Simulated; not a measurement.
**KScBP2HO9 under strain: Quadrupolar parameters**

The cell is a diffraction structure from the COD, relaxed with PBE at fixed cell and then changed (x stretched by 1 %).

```
CELL_PARAMETERS angstrom
5.32230 0.00000 0.00000
0.48585 8.25990 0.00000
1.51483 0.17426 8.25200
ATOMIC_POSITIONS crystal
K 0.72008 0.32257 0.11792
K 0.27992 0.67743 0.88208
Sc 0.27844 0.19652 0.80094
Sc 0.72156 0.80348 0.19906
B 0.10596 0.26790 0.43999
B 0.89404 0.73210 0.56001
H 0.40552 0.11941 0.47678
H 0.59448 0.88059 0.52322
P 0.19476 0.57327 0.30036
P 0.80524 0.42673 0.69964
P 0.21320 0.05906 0.19176
P 0.78680 0.94094 0.80824
O 0.03388 0.41036 0.79064
O 0.96612 0.58964 0.20936
O 0.02503 0.15269 0.33117
O 0.97497 0.84731 0.66883
O 0.06762 0.91710 0.14932
O 0.93238 0.08290 0.85068
O 0.13242 0.66382 0.46509
O 0.86758 0.33618 0.53491
O 0.27642 0.17890 0.04692
O 0.72358 0.82110 0.95308
O 0.26189 0.39148 0.33959
O 0.73811 0.60852 0.66041
O 0.27418 0.18772 0.54443
O 0.72582 0.81228 0.45557
O 0.44215 0.63421 0.19920
O 0.55785 0.36579 0.80080
O 0.46502 0.00553 0.25462
O 0.53498 0.99447 0.74538
```

Atoms are numbered from 1 in the order listed; like atoms form one site, named after its first atom.

The numbers come from a DFT calculation (PBE, plane waves and PAW, scalar-relativistic, 420 eV cutoff, Γ-centred 4×3×3 k-points, Fermi–Dirac smearing 0.02 eV).

Conventions: |V_zz| ≥ |V_yy| ≥ |V_xx|, η = (V_xx − V_yy)/V_zz, C_Q = eQV_zz/h.

41K: I = 3/2, Q = 73.40 mb; ⁴⁵Sc: I = 7/2, Q = -220.0 mb; 11B: I = 3/2, Q = 40.59 mb; H-2: I = 1, Q = 2.858 mb; ¹⁷O: I = 5/2, Q = -25.58 mb. Q values from Pyykkö, Mol. Phys. 116, 1328 (2018).

```json
{"site": "K", "atoms (order as listed)": "1, 2", "first shell": "10 O at 2.83–3.12 Å", "V_zz (10²¹ V/m²)": "0.94", "η": "0.87", "C_Q (MHz)": "1.66"}
{"site": "Sc", "atoms (order as listed)": "3, 4", "first shell": "6 O at 2.06–2.16 Å", "V_zz (10²¹ V/m²)": "1.14", "η": "0.83", "C_Q (MHz)": "-6.09"}
{"site": "B", "atoms (order as listed)": "5, 6", "first shell": "4 O at 1.46–1.50 Å", "V_zz (10²¹ V/m²)": "0.28", "η": "0.39", "C_Q (MHz)": "0.278"}
{"site": "H", "atoms (order as listed)": "7, 8", "first shell": "1 O at 0.98 Å; also 1 O at 2.08 Å", "V_zz (10²¹ V/m²)": "3.78", "η": "0.11", "C_Q (MHz)": "0.261"}
{"site": "P9", "atoms (order as listed)": "9, 10", "first shell": "4 O at 1.53–1.57 Å", "V_zz (10²¹ V/m²)": "2.18", "η": "0.98", "C_Q (MHz)": "–"}
{"site": "P11", "atoms (order as listed)": "11, 12", "first shell": "4 O at 1.53–1.59 Å", "V_zz (10²¹ V/m²)": "2.23", "η": "0.34", "C_Q (MHz)": "–"}
{"site": "O13", "atoms (order as listed)": "13, 14", "first shell": "1 P at 1.55 Å, 1 Sc at 2.14 Å, angle 125°; also 2 K at 2.83–3.04 Å", "V_zz (10²¹ V/m²)": "8.93", "η": "0.21", "C_Q (MHz)": "-5.52"}
{"site": "O15", "atoms (order as listed)": "15, 16", "first shell": "1 B at 1.47 Å, 1 P at 1.59 Å, angle 124°; also 1 K at 2.90 Å", "V_zz (10²¹ V/m²)": "11.34", "η": "0.62", "C_Q (MHz)": "-7.01"}
{"site": "O17", "atoms (order as listed)": "17, 18", "first shell": "1 P at 1.53 Å, 1 Sc at 2.09 Å, angle 145°; also 1 K at 3.06 Å", "V_zz (10²¹ V/m²)": "9.36", "η": "0.18", "C_Q (MHz)": "-5.79"}
{"site": "O19", "atoms (order as listed)": "19, 20", "first shell": "1 B at 1.46 Å, 1 P at 1.57 Å, angle 133°", "V_zz (10²¹ V/m²)": "12.29", "η": "0.38", "C_Q (MHz)": "-7.60"}
{"site": "O21", "atoms (order as listed)": "21, 22", "first shell": "1 P at 1.55 Å, 1 Sc at 2.06 Å, angle 141°; also 2 K at 2.87–3.09 Å", "V_zz (10²¹ V/m²)": "8.90", "η": "0.11", "C_Q (MHz)": "-5.51"}
{"site": "O23", "atoms (order as listed)": "23, 24", "first shell": "1 B at 1.50 Å, 1 P at 1.56 Å, angle 131°; also 1 K at 2.83 Å", "V_zz (10²¹ V/m²)": "11.86", "η": "0.49", "C_Q (MHz)": "-7.34"}
{"site": "O25", "atoms (order as listed)": "25, 26", "first shell": "1 H at 0.98 Å, 1 B at 1.48 Å, 1 Sc at 2.16 Å", "V_zz (10²¹ V/m²)": "-12.89", "η": "0.85", "C_Q (MHz)": "7.97"}
{"site": "O27", "atoms (order as listed)": "27, 28", "first shell": "1 P at 1.53 Å, 1 Sc at 2.10 Å, angle 142°; also 2 K at 2.93–2.95 Å", "V_zz (10²¹ V/m²)": "9.35", "η": "0.23", "C_Q (MHz)": "-5.78"}
{"site": "O29", "atoms (order as listed)": "29, 30", "first shell": "1 P at 1.56 Å, 1 Sc at 2.10 Å; also 1 H at 2.08 Å, 1 K at 3.12 Å", "V_zz (10²¹ V/m²)": "8.98", "η": "0.28", "C_Q (MHz)": "-5.56"}
```

At O13, O17, O21, O27 and O29 V_zz points along the shorter of its two bonds, to P (within 6°) in each case. At O15, O19 and O23 V_zz runs parallel to the line that joins its two neighbours (within 7°) in each case. At H V_zz points along its bond to O (within 2°).

P has no stable isotope with a ground-state quadrupole moment in the table, so no C_Q is given.

The atoms aren't relaxed in the changed cell (largest force 0.4 eV/Å). Where η is near 1 the sign of V_zz means little.

The run took 53 s of wall time (53 s of CPU time) and 1.1 GiB at its peak, on 1 thread of Intel Xeon Platinum 8559C (Emerald Rapids) (x86_64; 48 cores open to the job, memory cap 3.0 GiB, no GPU), a shared host with a load of 0.5 a core.
